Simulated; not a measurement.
## Relaxing Si3Ni8Ge

The calculation used an electronic-structure code, DFT PBEsol, scalar-relativistic, plane waves, PAW. Run with 420 eV cutoff, 10×8×6 k-mesh, Gaussian smearing of 0.10 eV, no spin polarisation.

What was changed: 3 of 4 Ge sites taken by Si, cell and atoms relaxed.

Command:

```bash
dft run input.yaml --threads 2 --pin off --max-ram 5120MiB --backend cpu --events-out ev --progress --plain --runs-dir out
```

Input:

```yaml
crystal:
  lattice:
    - [-1.9471805215, 3.3726155949, 0.0]
    - [0.0, 0.0, 4.9407886897]
    - [5.8415415647, 3.3726155948, 0.0]
  atoms:
    - { symbol: Ni, position: [0.0, 0.25, 0.3333333333] }
    - { symbol: Ni, position: [0.5, 0.25, 0.8333333333] }
    - { symbol: Ni, position: [0.5, 0.75, 0.1666666667] }
    - { symbol: Ni, position: [1.0, 0.75, 0.6666666667] }
    - { symbol: Ni, position: [1.0, 0.0, 0.0] }
    - { symbol: Ni, position: [0.5, 0.0, 0.5] }
    - { symbol: Ni, position: [1.0, 0.5, 0.0] }
    - { symbol: Ni, position: [0.5, 0.5, 0.5] }
    - { symbol: Si, position: [0.0, 0.75, 0.3333333333] }
    - { symbol: Si, position: [0.5, 0.75, 0.8333333333] }
    - { symbol: Ge, position: [0.5, 0.25, 0.1666666667] }
    - { symbol: Si, position: [1.0, 0.25, 0.6666666667] }
basis:
  ecutwfc: 420
kpoints:
  mp_grid: { grid: [10, 8, 6] }
hamiltonian:
  xc: pbesol
scf:
  occupations: { method: gaussian, width: 0.1 }
output:
  forces: true
  stress: true
  eigenvalues: true
relax:
  adjacent_minimum: "off"
  f_tol: 0.015
  max_steps: 60
  cell: { stress_tol: 0.15 }
```

F is the free energy. Steps run on the plane waves of an earlier cell, but the last one, and at times one on the way, on a freshly chosen basis, so a repeated geometry can differ a little in energy.

Steps:

```tsv
step	F − F(1) (eV)	largest force component (eV/Å)	V (Å³/atom)	P (GPa)
1	0.0000	0.498	10.816	0.12
2	-0.0237	0.312	10.819	0.00
3	-0.0387	0.025	10.813	0.17
4	-0.0389	0.009	10.825	-0.09
5	-0.0390	0.009	10.825	-0.09
```

Relaxed structure:

```
CELL_PARAMETERS angstrom
-1.94616 3.37084 0.00000
0.00000 0.00000 4.94402
5.84609 3.37524 0.00000
ATOMIC_POSITIONS crystal
Ni 0.00000 0.25000 0.33974
Ni 0.50000 0.25000 0.82804
Ni 0.50000 0.75000 0.16743
Ni 0.00000 0.75000 0.66553
Ni 0.00000 0.99768 0.99592
Ni 0.50000 0.99811 0.50358
Ni 0.00000 0.50232 0.99592
Ni 0.50000 0.50189 0.50358
Si 0.00000 0.75000 0.33351
Si 0.50000 0.75000 0.83302
Ge 0.50000 0.25000 0.16530
Si 0.00000 0.25000 0.66844
```

It takes space group Pmm2 (No. 25, orthorhombic). Conventional cell: a = 3.892 Å, b = 4.944 Å, c = 6.750 Å, α = 90.00°, β = 90.00°, γ = 90.00°. Around Ni (site symmetry mm2) lie 3 Si at 2.22 to 2.47 Å and 2 Ge at 2.27 Å. Ni (site symmetry mm2) has 4 Si at 2.22 to 2.47 Å and 1 Ge at 2.28 Å and 6 Ni at 2.52 to 2.57 Å as nearest neighbours. Ni (site symmetry mm2) is surrounded by 3 Si at 2.25 to 2.26 Å and 2 Ge at 2.47 Å and 6 Ni at 2.57 to 2.58 Å. Around Ni (site symmetry mm2) lie 5 Si at 2.24 to 2.47 Å and 6 Ni at 2.54 to 2.55 Å. Ni (site symmetry m) is surrounded by 8 Ni at 2.45 to 2.63 Å and 4 Si at 2.54 to 2.59 Å and 2 Ge at 2.58 Å. Around Ni (site symmetry m) lie 8 Ni at 2.45 to 2.58 Å and 5 Si at 2.54 to 2.57 Å and 1 Ge at 2.60 Å. Si (site symmetry mm2) is surrounded by 11 Ni at 2.24 to 2.59 Å. Si (site symmetry mm2) is surrounded by 11 Ni at 2.25 to 2.55 Å.

The run converged. Time: 8.8 min on 2 threads of Intel(R) Xeon(R) Platinum 8488C (Sapphire Rapids) (shared host), peak memory 1.4 GiB.